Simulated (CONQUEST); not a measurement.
GeSe:

```
CELL_PARAMETERS angstrom
3.82000 0.00000 0.00000
0.00000 4.38000 0.00000
0.00000 0.00000 10.79000
ATOMIC_POSITIONS crystal
Se 0.25000 0.50300 0.14800
Se 0.25000 0.99700 0.64800
Se 0.75000 0.00300 0.35200
Se 0.75000 0.49700 0.85200
Ge 0.25000 0.10600 0.87900
Ge 0.25000 0.39400 0.37900
Ge 0.75000 0.60600 0.62100
Ge 0.75000 0.89400 0.12100
```

Program: CONQUEST 1.3. Alike in all runs: task single point; level PBE; no spin polarisation; cell as given; smearing fermi-dirac 0.05 eV.

Question: Order these runs on this cell by their pressure, lowest first.
A. potentials or basis PseudoDojo NC PBE, DZP, grid cutoff 120 Ha; k mesh 7 × 6 × 3
B. potentials or basis PseudoDojo NC PBE, SZ, grid cutoff 120 Ha; k mesh 7 × 6 × 3
C. potentials or basis PseudoDojo NC PBE, SZP, grid cutoff 120 Ha; k mesh 6 × 5 × 2

Answer: A (4.6 GPa), C (7.3 GPa), B (14.2 GPa).

Caveats: the basis of atomic orbitals isn't converged, which shifts pressures, moduli and gaps; the atomic basis is small (some runs).

Run times: 3 timed runs behind this (PBE single point) needed 24 to 82 s of wall time each, on one thread of Intel Xeon 6975P-C (Granite Rapids) or Intel Xeon Platinum 8259CL (Skylake/Cascade Lake). Launch command: `Conquest`. The hosts were shared with other jobs.
